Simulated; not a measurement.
# Hf$_{2}$N: how the axes shrink under pressure

Hf$_{2}$N, P4_2/mnm, a = 5.352 Å, c = 3.262 Å. The structure is a Materials Project entry; whether it is the stable form wasn't checked. The program: PBE, PAW, 420 eV, Γ-centred 8×8×12 mesh on 6 atoms, Gaussian smearing 0.10 eV; no spin polarisation. Cell and atoms are relaxed at each pressure, and no other structure is tried, so the rows at high pressure may lie past a change of phase. y = 100 ln(c/c0) with c0 = 3.2619 Å, so nearly a change in per cent. The pressures are the targets, met within 0.05 GPa.

```tsv
P (GPa)	y	100 ln(a/a0)
-2.0	?	?
0.0	0.00	0.00
2.0	-0.31	-0.35
5.0	-0.75	-0.86
10.0	-1.46	-1.62
20.0	-2.75	-2.99
40.0	-4.86	-5.21
```

Fit y = c1 P + c2 P² to the other rows, give the linear compressibility along c, and predict the missing y.

Least squares on the rows shown. y = −0.1538 P + 0.0008091 P². The linear compressibility along c is −c1/100 = 1.54 per TPa, against 1.71 along a from the same fit to the last column (its missing entry is 0.40): the crystal is about as stiff along both at low pressure. The runs next to zero pressure give 1.56 and 1.85, so a parabola over the whole range misstates the start. At P = -2.0 the fit asked for gives 0.31. The run gave 0.32, so the fit is 0.01 too low, a small miss on the scale of the series.

Spin–orbit coupling is left out, which can shift energies with elements as heavy as these.

Cost: 7 of the runs behind this (inputs of 6 atoms) took 2.6 to 5.3 min of wall time each (median 3.8 min), on one thread of Arm Neoverse V1 or Intel Xeon at 2.7 GHz. For example: PBE cell relaxation, 5.3 min. Launch command: `dft run input.yaml --threads 1 --pin off --max-ram 2560MiB --backend cpu --events-out ev --progress --plain --runs-dir out`. The hosts were shared, and the program was a development build.
